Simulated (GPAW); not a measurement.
Input of a GPAW 26.7.0 run:

The input run.py:

```python
import numpy as np
import spglib
from ase import Atoms
from ase.dft.bandgap import bandgap
from ase.io import read, write
from gpaw import GPAW, PW
from gpaw.xc import parametrizedxc

class ScaledMGGA(parametrizedxc.ParametrizedKernel):
    """Weighted sum of Libxc meta-GGA parts, named like '0.75_MGGA_X_..+1.0_MGGA_C_..'."""
    def __init__(self, name):
        super().__init__(name)
        self.type = 'MGGA'

    def calculate(self, e_g, n_sg, dedn_sg, sigma_xg, dedsigma_xg, tau_sg, dedtau_sg):
        e_g[:] = dedsigma_xg[:] = dedtau_sg[:] = 0.0
        for kernel, c in zip(self.kernels, self.coefs):
            e, v, s, t = [np.zeros_like(x) for x in [e_g, dedn_sg, dedsigma_xg, dedtau_sg]]
            kernel.calculate(e, n_sg, v, sigma_xg, s, tau_sg, t)
            e_g += c * e
            dedn_sg += c * v
            dedsigma_xg += c * s
            dedtau_sg += c * t

parametrizedxc.ParametrizedKernel = ScaledMGGA

atoms = read('AlAs.cif')
cell, positions, numbers = spglib.find_primitive(
    (atoms.cell[:], atoms.get_scaled_positions(), atoms.numbers), symprec=1e-4)
atoms = Atoms(numbers, cell=cell, scaled_positions=positions, pbc=True)

calc = GPAW(mode=PW(500),
            xc={'name': '0.900_MGGA_X_R2SCAN+1.0_MGGA_C_R2SCAN', 'fraction': 0.1, 'omega': 0.0, 'backend': 'pw'},
            kpts={'size': (4, 4, 4), 'gamma': True},
            occupations={'name': 'fermi-dirac', 'width': 0.001},
            nbands=11,
            convergence={'density': 0.0001},
            maxiter=40,
            txt='gpaw.txt')
atoms.calc = calc
energy = atoms.get_potential_energy()
calc.write('gs.gpw')
write('result.traj', atoms)
print(f'Energy: {energy:.6f} eV')
print('Fermi level:', round(calc.get_fermi_level(), 4), 'eV')
print(f'Gap: {bandgap(calc)[0]:.4f} eV, direct: {bandgap(calc, direct=True)[0]:.4f} eV')
```

Contents of AlAs.cif:

```cif
data_AlAs
_cell_length_a 5.66080000
_cell_length_b 5.66080000
_cell_length_c 5.66080000
_cell_angle_alpha 90.00000000
_cell_angle_beta 90.00000000
_cell_angle_gamma 90.00000000
_space_group_name_H-M_alt 'F-43m'
_space_group_name_Hall 'F -4 2 3'
_space_group_IT_number 216
loop_
_space_group_symop_operation_xyz
'x,y,z'
'y,-x,-z'
'-x,-y,z'
'-y,x,-z'
'x,-y,-z'
'y,x,z'
'-x,y,-z'
'-y,-x,z'
'z,x,y'
'-z,y,-x'
'z,-x,-y'
'-z,-y,x'
'-z,x,-y'
'z,y,x'
'-z,-x,y'
'z,-y,-x'
'y,z,x'
'-x,-z,y'
'-y,z,-x'
'x,-z,-y'
'-y,-z,x'
'x,z,y'
'y,-z,-x'
'-x,z,-y'
'x,y+1/2,z+1/2'
'y,-x+1/2,-z+1/2'
'-x,-y+1/2,z+1/2'
'-y,x+1/2,-z+1/2'
'x,-y+1/2,-z+1/2'
'y,x+1/2,z+1/2'
'-x,y+1/2,-z+1/2'
'-y,-x+1/2,z+1/2'
'z,x+1/2,y+1/2'
'-z,y+1/2,-x+1/2'
'z,-x+1/2,-y+1/2'
'-z,-y+1/2,x+1/2'
'-z,x+1/2,-y+1/2'
'z,y+1/2,x+1/2'
'-z,-x+1/2,y+1/2'
'z,-y+1/2,-x+1/2'
'y,z+1/2,x+1/2'
'-x,-z+1/2,y+1/2'
'-y,z+1/2,-x+1/2'
'x,-z+1/2,-y+1/2'
'-y,-z+1/2,x+1/2'
'x,z+1/2,y+1/2'
'y,-z+1/2,-x+1/2'
'-x,z+1/2,-y+1/2'
'x+1/2,y,z+1/2'
'y+1/2,-x,-z+1/2'
'-x+1/2,-y,z+1/2'
'-y+1/2,x,-z+1/2'
'x+1/2,-y,-z+1/2'
'y+1/2,x,z+1/2'
'-x+1/2,y,-z+1/2'
'-y+1/2,-x,z+1/2'
'z+1/2,x,y+1/2'
'-z+1/2,y,-x+1/2'
'z+1/2,-x,-y+1/2'
'-z+1/2,-y,x+1/2'
'-z+1/2,x,-y+1/2'
'z+1/2,y,x+1/2'
'-z+1/2,-x,y+1/2'
'z+1/2,-y,-x+1/2'
'y+1/2,z,x+1/2'
'-x+1/2,-z,y+1/2'
'-y+1/2,z,-x+1/2'
'x+1/2,-z,-y+1/2'
'-y+1/2,-z,x+1/2'
'x+1/2,z,y+1/2'
'y+1/2,-z,-x+1/2'
'-x+1/2,z,-y+1/2'
'x+1/2,y+1/2,z'
'y+1/2,-x+1/2,-z'
'-x+1/2,-y+1/2,z'
'-y+1/2,x+1/2,-z'
'x+1/2,-y+1/2,-z'
'y+1/2,x+1/2,z'
'-x+1/2,y+1/2,-z'
'-y+1/2,-x+1/2,z'
'z+1/2,x+1/2,y'
'-z+1/2,y+1/2,-x'
'z+1/2,-x+1/2,-y'
'-z+1/2,-y+1/2,x'
'-z+1/2,x+1/2,-y'
'z+1/2,y+1/2,x'
'-z+1/2,-x+1/2,y'
'z+1/2,-y+1/2,-x'
'y+1/2,z+1/2,x'
'-x+1/2,-z+1/2,y'
'-y+1/2,z+1/2,-x'
'x+1/2,-z+1/2,-y'
'-y+1/2,-z+1/2,x'
'x+1/2,z+1/2,y'
'y+1/2,-z+1/2,-x'
'-x+1/2,z+1/2,-y'
loop_
_atom_site_label
_atom_site_type_symbol
_atom_site_symmetry_multiplicity
_atom_site_Wyckoff_symbol
_atom_site_fract_x
_atom_site_fract_y
_atom_site_fract_z
_atom_site_occupancy
As1 As 4 c 0.2500000000 0.2500000000 0.2500000000 1
Al1 Al 4 a 0.0000000000 0.0000000000 0.0000000000 1
```

Potentials or basis: GPAW PAW data sets (gpaw-data 1.2.1), pw.

The run is started by

```console
$ OMP_NUM_THREADS=1 python run.py
```

Q: Estimate the band gap on the k mesh.

A: 2.26 eV, indirect (least direct gap 3.22 eV).

Caveat: the k mesh is coarse (spacing up to 0.48 Å⁻¹), so the values aren't converged, least of all with exact exchange; exact exchange converges slowly with the k mesh, and this mesh is small; the scaled meta-GGA exchange is a class typed in the script. A k mesh can miss the band edges.

Timing: the GPAW run behind this (2 atoms in its input) needed 12 min on one thread of Arm Neoverse V1. The host was shared, so the time is rough.
